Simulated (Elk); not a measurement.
Runs of Elk 11.2.3 (patched build) on RaF2. It takes space group Fm-3m (No. 225, cubic). Conventional cell: a = 6.368 Å, b = 6.368 Å, c = 6.368 Å, α = 90.00°, β = 90.00°, γ = 90.00°. Ra (site symmetry m-3m) has 8 F at 2.76 Å as nearest neighbours. Around F (site symmetry -43m) lie 4 Ra at 2.76 Å. 

```tsv
level	k mesh	muffin-tin radii	V0 of scaled cells (Å³/atom)	B0 (GPa)
PBEsol	7 × 7 × 7	F 1.95, Ra 2.93 bohr	21.10	56
BLYP+D3(BJ)	6 × 6 × 6	Ra 2.93, F 1.95 bohr	22.13	51
PBEsol+D3	7 × 7 × 7	F 1.95, Ra 2.93 bohr	20.85	(b)
BLYP+D3	6 × 6 × 6	Ra 2.93, F 1.95 bohr	22.39	(a)
BLYP+D4	6 × 6 × 6	Ra 2.93, F 1.95 bohr	22.25	50
PBEsol+D4	7 × 7 × 7	F 1.95, Ra 2.93 bohr	20.84	59
```

Alike in all rows: task equation of state; potentials or basis APW+lo converged; no spin polarisation; cell as given; smearing fermi-dirac 0.05 eV; rgkmax 10.

Task: Fill in the values left out.

Result: (a) 47; (b) 57.

Runs at the PBE level aren't shown here.

Wall time of the runs with 3 atoms in the input: BLYP+D3(BJ) equation of state, 5.1 min on 4 threads of AMD EPYC 7R43 (Zen 3); PBEsol equation of state, 8.3 min on 4 threads of AMD EPYC 7571. This isn't a like-for-like benchmark. The hosts were shared with other jobs.
